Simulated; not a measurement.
LaBr2, single run

The input file (plane waves):

```yaml
crystal:
  lattice:
    - [2.048286, 3.547731, 0.0]
    - [-2.048286, 3.547731, 0.0]
    - [0.0, 0.0, 13.892446]
  atoms:
    - { symbol: La, position: [0.0, 0.0, 0.25] }
    - { symbol: La, position: [0.0, 0.0, 0.75] }
    - { symbol: Br, position: [0.3333, 0.3334, 0.3907] }
    - { symbol: Br, position: [0.6666, 0.6667, 0.8907] }
    - { symbol: Br, position: [0.3333, 0.3334, 0.1093] }
    - { symbol: Br, position: [0.6667, 0.6667, 0.6093] }
  symmetry: { tolerance: 0.0003 }
kpoints:
  mp_grid: { grid: [5, 5, 2], shift: [0, 0, 0] }
magnetization:
  spin_polarized: false
scf:
  occupations: { method: fermi_dirac }
hamiltonian:
  pseudopotentials: { kind: paw }
  xc: pbe
  dispersion: d4
basis:
  ecutwfc: 420
output:
  forces: true
  stress: true
  eigenvalues: true
  write_density: true
  write_potential: true
  elf: true
  volumetric_format: npy
```

Run with:

```bash
dft run input.yaml --threads 1 --pin off --max-ram 2560MiB --backend cpu --events-out ev --progress --plain --runs-dir out
```

Origin of the cell: a database entry, scaled a little.

The smearing width isn't typed, so it takes its default of 0.1 eV.

Output (shortened):

```
SCF iter   1: F=—  HF=-23645.061250 eV  Δρ=4.63e-3  dr2=1.21e-1
SCF iter   2: F=—  HF=-23645.040174 eV  Δρ=2.46e-3  dr2=1.75e-2
SCF iter   3: F=—  HF=-23645.043068 eV  Δρ=1.22e-3  dr2=9.94e-3
SCF iter   4: F=—  HF=-23645.042094 eV  Δρ=5.80e-4  dr2=1.72e-3
SCF iter   5: F=—  HF=-23645.042082 eV  Δρ=2.84e-4  dr2=2.40e-4
SCF iter   6: F=—  HF=-23645.042108 eV  Δρ=8.76e-5  dr2=1.40e-5
SCF iter   7: F=—  HF=-23645.042275 eV  Δρ=2.53e-5  dr2=8.71e-7
SCF iter   8: F=-23645.042277 eV  HF=-23645.042276 eV  Δρ=6.96e-6  dr2=6.09e-8
SCF 1 converged in 8 iterations: F = -23645.042277 eV  dr2 = 6.09e-8
SCF converged after 8 iterations
Free energy (F): -23645.042277 eV
Harris-Foulkes:  -23645.042276 eV  (|F-HF|=7.43e-8)
Internal energy: -23644.808773 eV  (E = F + TS)
E sigma→0 (E₀):  -23644.925525 eV
Entropy (-TS):   -0.233503 eV (-38.917 meV/atom)
Fermi energy:    7.234104 eV
--- Per-component energies (eV) ---
  E_band       = -216.550456
  E_kinetic    = 916.467527
  E_local      = -1885.677501  (includes V_loc(G=0)·N_el)
  E_nonlocal   = 474.059378
  E_hartree    = 581.134077
  E_xc         = -1335.747796
  E_vxc        = -708.232449  (∫ρ·V_xc dr)
  E_paw        = -19821.029044  (= ΣΔE_a)
  E_vpaw       = -175.440091  (= ΣTr[D̂ρ^β])
  E_aug_tail   = -0.000001  (compensation charges beyond the density's cutoff)
  E_ewald      = -2572.442430
  E_disp       = -1.572984  (pairwise vdW)
  E_smearing   = -0.233503  (= −TS)
  Σ components = -23645.042277   (vs F -23645.042277, Δ=0.00e0)
--- Forces (eV/Å), atoms counted from 1 ---
  atom   1  La     0.000000     0.000000     0.000000
  atom   2  La    -0.000000     0.000000    -0.000000
  atom   3  Br     0.000000    -0.000000    -0.229153
  atom   4  Br    -0.000000     0.000000    -0.229153
  atom   5  Br     0.000000    -0.000000     0.229153
  atom   6  Br     0.000000     0.000000     0.229153
  max |Σ_I F_I| component: 5.55e-17 eV/Å
--- Stress (GPa, compression-positive) ---
       -0.764030      -0.000000       0.000000
        0.000000      -0.764030       0.000000
        0.000000       0.000000      -1.346006
  P = ⅓ Tr σ = -0.9580 GPa (-9.580 kbar)
```

Caveats: no spin-orbit coupling, though heavy elements are present; the k mesh is coarse if the cell is a metal.

It ran for 2 s on 1 thread of AMD EPYC 9R45 96-Core Processor (Zen 5) (shared host), peak memory 0.51 GiB, from the program's own first density.
